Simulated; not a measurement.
A sublattice moved along a line in BAs

The calculation used an electronic-structure code, DFT PBE, scalar-relativistic, plane waves, PAW. Cutoff 420 eV, Γ-centred 10×10×10 k-points, Gaussian smearing of 0.05 eV. No spin polarisation. Energies are free energies at this smearing, counted from the undisturbed cell; pressure is positive in compression.

The undisturbed cell (relaxed at this level):

```xyz
2
Lattice="0.0000 2.4044 2.4044 2.4044 0.0000 2.4044 2.4044 2.4044 0.0000" Properties=species:S:1:pos:R:3 pbc="T T T"
B     0.0000    0.0000    0.0000
As    3.6066    3.6066    3.6066
```

Every B atom is moved by x along the Cartesian unit vector (0.000, 0.000, 1.000); the cell and all other atoms stay fixed.

```
  x (Å)  ΔE (meV/cell)
-0.3000          672.6
-0.1500          177.0
 0.0000            0.0
 0.0375           11.2
 0.0750           44.7
 0.1125          100.2
 0.1875          273.9
 0.2250          389.6
 0.2625          522.8
```

(1) Predict the pressure (GPa) at each point.

## Answers

(1)
```csv
x (Å),pressure (GPa)
-0.3000,5.3
-0.1500,1.4
0.0000,0.0
0.0375,0.1
0.0750,0.4
0.1125,0.8
0.1875,2.2
0.2250,3.1
0.2625,4.1
```

Time and hardware: 9 of the runs behind this (PBE single point; inputs of 2 atoms) needed 1.1 to 3.4 s of wall time each (median 2.6 s), on one thread of Intel Xeon 6975P-C (Granite Rapids). The hosts were shared, and the program was a development build.
